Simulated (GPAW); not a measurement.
# Cr (Im-3m) in GPAW: further runs, part 3 of 3

GPAW 26.7.0. The steps go on from the part before.

**4. Band structure, PBEsol, collinear spin, ferromagnetic start**

Contents of run.py:

```python
from ase.dft.bandgap import bandgap
from ase.io import read, write
from ase.units import GPa
from gpaw import GPAW, PW, setup_paths

setup_paths.insert(0, '.')

atoms = read('POSCAR')
atoms.set_initial_magnetic_moments([3.0])

calc = GPAW(mode=PW(600),
            xc='PBEsol',
            kpts={'size': (12, 12, 12), 'gamma': True},
            occupations={'name': 'fermi-dirac', 'width': 0.05},
            nbands=11,
            convergence={'density': 1e-05, 'energy': 1e-05},
            maxiter=150,
            txt='gpaw.txt')
atoms.calc = calc
energy = atoms.get_potential_energy()
forces = atoms.get_forces()
stress = atoms.get_stress()
calc.write('gs.gpw')
write('result.traj', atoms)
print(f'Energy: {energy:.6f} eV')
print('Forces (eV/A):')
print(forces.round(4))
print('Stress (GPa):', (stress / GPa).round(3))
print('Moments:', calc.get_magnetic_moments().round(3))
print('Fermi level:', round(calc.get_fermi_level(), 4), 'eV')
print(f'Gap: {bandgap(calc)[0]:.4f} eV, direct: {bandgap(calc, direct=True)[0]:.4f} eV')

path = atoms.cell.bandpath('GHNGPH,PN', npoints=60, eps=1e-4)
bs_calc = calc.fixed_density(kpts=path, symmetry='off', nbands=18,
                             convergence={'bands': 'CBM+6.0', 'eigenstates': 1e-6}, txt='bands.txt')
bs = bs_calc.band_structure()
bs.write('bs.json')
print(f'Gap on the path: {bandgap(bs_calc)[0]:.4f} eV')
```

Contents of POSCAR:

```
Cr
1.0
   -1.4844496776      1.4844496776      1.4844496776
    1.4844496776     -1.4844496776      1.4844496776
    1.4844496776      1.4844496776     -1.4844496776
Cr
1
Direct
    0.0000000000      0.0000000000      0.0000000000
```

Potentials or basis: PAW data sets generated in the run's folder for this functional, pw.

Launch:

```sh
gpaw-setup -f PBEsol Cr
OMP_NUM_THREADS=1 python run.py
```

gpaw.txt:

```text
__  _  _
 | _ |_)|_||  |
 |__||  | ||/\| - 26.7.0

Input parameters:
  mode=PW(ecut=600.0),
  convergence={'density': 1e-05, 'energy': 1e-05},
  kpts=MonkhorstPack(size=(12, 12, 12), gamma=True),
  maxiter=150,
  nbands=11,
  occupations=Occupations(name='fermi-dirac', width=0.05),
  xc=XC(name='PBEsol')

Diagonalizing LCAO Hamiltonian
Converting LCAO to pw mode

       Cr

Atoms  # Å, Bohr magnetons
|   | symbol |        x |        y |        z |    initial magnetic moments |
|---|--------|----------|----------|----------|-----------------------------|
| 0 |     Cr | 0.000000 | 0.000000 | 0.000000 | ( 0.0000,  0.0000,  3.0000) |

Unit cell  # Å
| periodic |         x |         y |         z |  lengths |     angles |
|----------|-----------|-----------|-----------|----------|------------|
|      yes | -1.484450 |  1.484450 |  1.484450 | 2.571142 | 109.471221 |
|      yes |  1.484450 | -1.484450 |  1.484450 | 2.571142 | 109.471221 |
|      yes |  1.484450 |  1.484450 | -1.484450 | 2.571142 | 109.471221 |

Number of symmetries: 48
Symmetry operations  # r_c * U_cc + t_c -> r_c
|    | kind |            matrix            |
|----|------|------------------------------|
|  0 |  σ   |  1, 1, 1,  0, 0,-1,  0,-1, 0 |
|  1 |  C4  |  1, 1, 1,  0, 0,-1, -1, 0, 0 |
|  2 |  C2  |  1, 1, 1,  0,-1, 0,  0, 0,-1 |
|  3 |  S6  |  1, 1, 1,  0,-1, 0, -1, 0, 0 |
|  4 |  S6  |  1, 1, 1, -1, 0, 0,  0, 0,-1 |
|  5 |  C4  |  1, 1, 1, -1, 0, 0,  0,-1, 0 |
|  6 |  E   |  1, 0, 0,  0, 1, 0,  0, 0, 1 |
|  7 |  σ   |  1, 0, 0,  0, 1, 0, -1,-1,-1 |
|  8 |  σ   |  1, 0, 0,  0, 0, 1,  0, 1, 0 |
|  9 |  C3  |  1, 0, 0,  0, 0, 1, -1,-1,-1 |
| 10 |  C3  |  1, 0, 0, -1,-1,-1,  0, 1, 0 |
| 11 |  σ   |  1, 0, 0, -1,-1,-1,  0, 0, 1 |
| 12 |  σ   |  0, 1, 0,  1, 0, 0,  0, 0, 1 |
| 13 |  C2  |  0, 1, 0,  1, 0, 0, -1,-1,-1 |
| 14 |  C3  |  0, 1, 0,  0, 0, 1,  1, 0, 0 |
| 15 |  S4  |  0, 1, 0,  0, 0, 1, -1,-1,-1 |
| 16 |  S4  |  0, 1, 0, -1,-1,-1,  1, 0, 0 |
| 17 |  C3  |  0, 1, 0, -1,-1,-1,  0, 0, 1 |
| 18 |  C3  |  0, 0, 1,  1, 0, 0,  0, 1, 0 |
| 19 |  S4  |  0, 0, 1,  1, 0, 0, -1,-1,-1 |
| 20 |  σ   |  0, 0, 1,  0, 1, 0,  1, 0, 0 |
| 21 |  C3  |  0, 0, 1,  0, 1, 0, -1,-1,-1 |
| 22 |  C2  |  0, 0, 1, -1,-1,-1,  1, 0, 0 |
| 23 |  S4  |  0, 0, 1, -1,-1,-1,  0, 1, 0 |
| 24 |  C4  |  0, 0,-1,  1, 1, 1,  0,-1, 0 |
| 25 |  σ   |  0, 0,-1,  1, 1, 1, -1, 0, 0 |
| 26 |  S6  |  0, 0,-1,  0,-1, 0,  1, 1, 1 |
| 27 |  C2  |  0, 0,-1,  0,-1, 0, -1, 0, 0 |
[... 111 lines left out ...]

occupation numbers:
  Fermi-Dirac:
    width: 0.0500  # eV

poisson solver:
  ecut: 4800.0  # eV

xc functional:
  name: PBEsol with 2 nearest neighbor stencil

convergence criteria:
- Maximum integral of absolute [dens]ity change: 1e-05 electrons / valence electron
- Maximum [total energy] change in last 3 cyles: 1e-05 eV / valence electron
- Maximum integral of absolute [eigenst]ate change: 4e-08 eV^2 / valence electron
maximum number of iterations: 150

SCF iterations
|iter     | |      energy | eigst |  dens |  magmom |
|---------|-|-------------|-------|-------|---------|
|iter:   1| |   -8.946049 | -0.24 |       |  +2.9979|
|iter:   2| |   -8.981385 | -1.88 | -0.46 |  +2.9170|
|iter:   3| |   -9.679473 | -1.72 | -0.48 |  +1.3118|
|iter:   4| |   -9.834650 | -1.68 | -0.71 |  -0.1844|
|iter:   5| |   -9.850922 | -2.32 | -1.12 |  -0.1384|
|iter:   6| |   -9.850905 | -2.82 | -1.48 |  +0.3227|
|iter:   7| |   -9.862318 | -2.68 | -1.27 |  -0.0779|
|iter:   8| |   -9.862474 | -3.45 | -1.69 |  -0.0040|
|iter:   9| |   -9.862553 | -5.06 | -2.55 |  -0.0057|
|iter:  10| |   -9.862576 | -5.44 | -2.91 |  +0.0023|
|iter:  11| |   -9.862579c| -6.77 | -3.40 |  -0.0006|
|iter:  12| |   -9.862578c| -8.12c| -3.96 |  +0.0001|
|iter:  13| |   -9.862579c| -8.42c| -4.83 |  -0.0000|
|iter:  14| |   -9.862579c| -9.04c| -5.55c|  -0.0000|

Converged in 14 steps
Energy contributions relative to reference atoms: (reference = -28553.124111)

Energy contributions:
  Kinetic:         -26.172090
  Coulomb:          18.404734
  Zero:              0.196288
  External:          0.000000
  Xc:               -2.288550
  Entropy:          -0.005923
  Spinorbit:         0.000000
  ----------------------------
  Free energy:      -9.865540
  Extrapolated:     -9.862579

dipole moment: (-3.682222, -3.682222, -3.682222)  # |e|*Ang

Total magnetic moment: (0.000000, 0.000000, -0.000001)

Local magnetic moments
|        x |        y |        z |
|----------|----------|----------|
| 0.000000 | 0.000000 | 0.000000 |  # Cr   0

Fermi level: 9.366
Eigenvalues  # (at kpt = [-0.000, -0.000, -0.000])
| band index |      eig [eV] | occ [0-1] |      eig [eV] | occ [0-1] |
|------------|---------------|-----------|---------------|-----------|
|          0 |         2.063 |     1.000 |         2.063 |     1.000 |
|          1 |         8.646 |     1.000 |         8.646 |     1.000 |
|          2 |         8.646 |     1.000 |         8.646 |     1.000 |
|          3 |         8.646 |     1.000 |         8.646 |     1.000 |
|          4 |        10.318 |     0.000 |        10.318 |     0.000 |
|          5 |        10.318 |     0.000 |        10.318 |     0.000 |
|          6 |        21.042 |     0.000 |        21.042 |     0.000 |
|          7 |        21.042 |     0.000 |        21.042 |     0.000 |
|          8 |        21.042 |     0.000 |        21.042 |     0.000 |
|          9 |        31.205 |     0.000 |        31.205 |     0.000 |
|         10 |        31.443 |     0.000 |        31.443 |     0.000 |

No gap
No difference between direct/indirect transitions

Forces  # eV/Ang
|       x |       y |        z |
|---------|---------|----------|
| 0.00000 | 0.00000 | -0.00000 |  # Cr   0

Stress tensor  # eV/Ang^3
|         x |         y |         z |
|-----------|-----------|-----------|
|  0.202989 | -0.000000 | -0.000000 |
| -0.000000 |  0.202989 |  0.000000 |
| -0.000000 |  0.000000 |  0.202989 |

# Writing to gs.gpw (mode='')
```

bands.txt:

```text
Diagonalizing LCAO Hamiltonian
Converting LCAO to pw mode
convergence criteria:
- Maximum integral of absolute [eigenst]ate change: 1e-06 eV^2 / valence electron
maximum number of iterations: 150

SCF iterations
|iter     | |      energy | eigst |  dens |  magmom |
|---------|-|-------------|-------|-------|---------|
|iter:   1| |             | -0.30 |       |  -0.0000|
[... 65 lines left out ...]
         [ 0.25      ,  0.25      ,  0.25      ],
         [ 0.20833333,  0.20833333,  0.29166667],
         [ 0.16666667,  0.16666667,  0.33333333],
         [ 0.125     ,  0.125     ,  0.375     ],
         [ 0.08333333,  0.08333333,  0.41666667],
         [ 0.04166667,  0.04166667,  0.45833333],
         [ 0.        ,  0.        ,  0.5       ]])),
  maxiter=150,
  nbands=18,
  occupations=Occupations(name='fermi-dirac', width=0.05),
  symmetry=Symmetry(point_group=False, time_reversal=False),
  xc=XC(name='PBEsol')
```

Wall time 47 s (1 thread of Intel Xeon Platinum 8259CL at 2.50GHz (Skylake/Cascade Lake), shared host); peak memory 0.17 GiB.

Results:

| Quantity | Value |
| --- | --- |
| Free energy | -9.8655 eV |
| Pressure | -32.5 GPa |
| Band gap along the path | none (metal or under the smearing width) |
| Net moment | 0.00 μB per cell |

Levels at the corners of the path, in eV from the Fermi level:
Spin up:
```
point  band 1  band 2  band 3  band 4  band 5  band 6
    Γ   -7.30   -0.72   -0.72   -0.72    0.95    0.95
    H   -3.54   -3.54    2.07    2.07    2.07    9.27
    N   -3.76   -1.99    0.95    0.95    1.21    2.40
    Γ   -7.30   -0.72   -0.72   -0.72    0.95    0.95
    P   -1.96   -1.96   -1.96    1.26    1.26    9.04
    H   -3.54   -3.54    2.07    2.07    2.07    9.27
    P   -1.96   -1.96   -1.96    1.26    1.26    9.04
    N   -3.76   -1.99    0.95    0.95    1.21    2.40
```
Spin down:
```tsv
point	band 1	band 2	band 3	band 4	band 5	band 6
Γ	-7.30	-0.72	-0.72	-0.72	0.95	0.95
H	-3.54	-3.54	2.07	2.07	2.07	9.27
N	-3.76	-1.99	0.95	0.95	1.21	2.40
Γ	-7.30	-0.72	-0.72	-0.72	0.95	0.95
P	-1.96	-1.96	-1.96	1.26	1.26	9.04
H	-3.54	-3.54	2.07	2.07	2.07	9.27
P	-1.96	-1.96	-1.96	1.26	1.26	9.04
N	-3.76	-1.99	0.95	0.95	1.21	2.40
```

Caveat: the starting moments collapsed, and a magnetic state may lie lower; the pressure on the cell as given is tens of GPa.

**5. Band structure, RPBE, collinear spin, ferromagnetic start**

Edit run.py of step 4 so:

```diff
@@ -2,8 +2,7 @@
 from ase.io import read, write
-from ase.units import GPa
-from gpaw import GPAW, PW, setup_paths
+from ase.units import Bohr, GPa
+from gpaw import GPAW, PW
+from gpaw.elf import elf_from_dft_calculation
 
-setup_paths.insert(0, '.')
-
-atoms = read('POSCAR')
+atoms = read('Cr.xyz')
 atoms.set_initial_magnetic_moments([3.0])
@@ -11,3 +10,3 @@
 calc = GPAW(mode=PW(600),
-            xc='PBEsol',
+            xc='RPBE',
             kpts={'size': (12, 12, 12), 'gamma': True},
@@ -32,3 +31,9 @@
 
-path = atoms.cell.bandpath('GHNGPH,PN', npoints=60, eps=1e-4)
+# fields on the real-space grid
+write('density.cube', atoms, data=calc.get_pseudo_density() * Bohr**3)
+write('potential.cube', atoms, data=calc.get_electrostatic_potential())
+write('spin.cube', atoms, data=(calc.get_pseudo_density(spin=0) - calc.get_pseudo_density(spin=1)) * Bohr**3)
+write('elf.cube', atoms, data=elf_from_dft_calculation(calc).data)
+
+path = atoms.cell.bandpath('GHNGPH,PN', npoints=100, eps=1e-4)
 bs_calc = calc.fixed_density(kpts=path, symmetry='off', nbands=18,
```

Contents of Cr.xyz:

```xyz
1
Lattice="-1.4844496776 1.4844496776 1.4844496776 1.4844496776 -1.4844496776 1.4844496776 1.4844496776 1.4844496776 -1.4844496776" Properties=species:S:1:pos:R:3 pbc="T T T"
Cr     0.0000000000      0.0000000000      0.0000000000
```

Potentials or basis: the program's PAW data sets (release 1.2.1) made for this functional, pw.

Launch:

```sh
OMP_NUM_THREADS=1 python run.py
```

Run time: 46 s. Hardware: 1 thread of Intel Xeon Platinum 8259CL at 2.50GHz (Skylake/Cascade Lake), shared host; peak memory 0.18 GiB.

It converged, with:

```yaml
Free_energy: -8.7398 eV
Pressure: -20.7 GPa
Band_gap_along_the_path: none (metal or under the smearing width)
Net_moment: 0.00 μB per cell
```

Levels at the corners of the path, in eV from the Fermi level:
Spin up:
```tsv
point	band 1	band 2	band 3	band 4	band 5	band 6
Γ	-7.27	-0.73	-0.73	-0.73	0.99	0.99
H	-3.49	-3.49	2.03	2.03	2.03	9.21
N	-3.72	-1.99	0.95	0.97	1.25	2.35
Γ	-7.27	-0.73	-0.73	-0.73	0.99	0.99
P	-1.96	-1.96	-1.96	1.30	1.30	8.97
H	-3.49	-3.49	2.03	2.03	2.03	9.21
P	-1.96	-1.96	-1.96	1.30	1.30	8.97
N	-3.72	-1.99	0.95	0.97	1.25	2.35
```
Spin down:
| point | band 1 | band 2 | band 3 | band 4 | band 5 | band 6 |
| --- | --- | --- | --- | --- | --- | --- |
| Γ | -7.27 | -0.73 | -0.73 | -0.73 | 0.99 | 0.99 |
| H | -3.49 | -3.49 | 2.03 | 2.03 | 2.03 | 9.21 |
| N | -3.72 | -1.99 | 0.95 | 0.97 | 1.25 | 2.35 |
| Γ | -7.27 | -0.73 | -0.73 | -0.73 | 0.99 | 0.99 |
| P | -1.96 | -1.96 | -1.96 | 1.30 | 1.30 | 8.97 |
| H | -3.49 | -3.49 | 2.03 | 2.03 | 2.03 | 9.21 |
| P | -1.96 | -1.96 | -1.96 | 1.30 | 1.30 | 8.97 |
| N | -3.72 | -1.99 | 0.95 | 0.97 | 1.25 | 2.35 |

Caveat: the starting moments collapsed, and a magnetic state may lie lower; so large a pressure means that the cell lies far from this level's equilibrium, or that cutoff or potentials fall short.
